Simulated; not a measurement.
Runs of the program on CSO. It takes space group Cm (No. 8, monoclinic). Conventional cell: a = 5.201 Å, b = 7.256 Å, c = 4.245 Å, α = 90.00°, β = 102.67°, γ = 90.00°. S (site symmetry m) is surrounded by 1 C at 1.56 Å. O (site symmetry m) is surrounded by 1 C at 1.18 Å. Around C (site symmetry m) lie 1 O at 1.18 Å. The cell comes from a database or a generator and needn't be the stable form of this composition.

| task | level | potentials or basis | cutoff (eV) | basis error allowed | gap on the mesh (eV) | pressure (GPa) | V0 of scaled cells (Å³/atom) | B0 (GPa) | largest force (eV/Å) |
| --- | --- | --- | --- | --- | --- | --- | --- | --- | --- |
| band structure | PBEsol | all-electron LAPW, non-relativistic | 786 | 0.002 eV/atom | 4.91 | (b) | - | - | 1.01 |
| equation of state | LDA | all-electron LAPW, scalar-relativistic | - | 0.002 eV/atom | - | - | 25.14 | (a) | - |
| band structure | PBEsol | all-electron PAW datasets made for the crystal | 940 | - | 4.91 | -0.7 | - | - | 1.01 |
| single point | PBEsol | all-electron LAPW, scalar-relativistic | 857 | 0.001 eV/atom | 4.91 | -0.7 | - | - | 1.01 |
| equation of state | PBEsol | all-electron LAPW, scalar-relativistic | - | 0.001 eV/atom | - | - | 25.78 | 63 | - |

Alike in all rows: no spin polarisation; cell as given; k mesh 7 × 7 × 7; smearing fermi-dirac 0.05 eV.

**Question.** Fill in the values left out.

**Answer.** (a) 66; (b) -0.6.

Caveats: forces of over 1 eV/Å show positions far from the minimum, so gaps and moduli don't describe the material at rest (some runs); the cell was scaled at fixed shape and fractional positions, which overstates the stiffness of a crystal with free parameters, most of all of layers and chains (some runs); an odd mesh through Γ misses points on the zone boundary, where band edges often lie (some runs).

Not every run made on this cell is shown here.

Wall times with 3 atoms in the input: PBEsol single point, 1.8 min; PBEsol band structure (2 runs), 80 s to 2.3 min each; PBEsol equation of state, 12 min; LDA equation of state, 17 min. They ran on 2 threads of various Arm Neoverse and Intel Xeon processors. Each time covers all that its run computed. The hosts were shared, and the program was a development build.
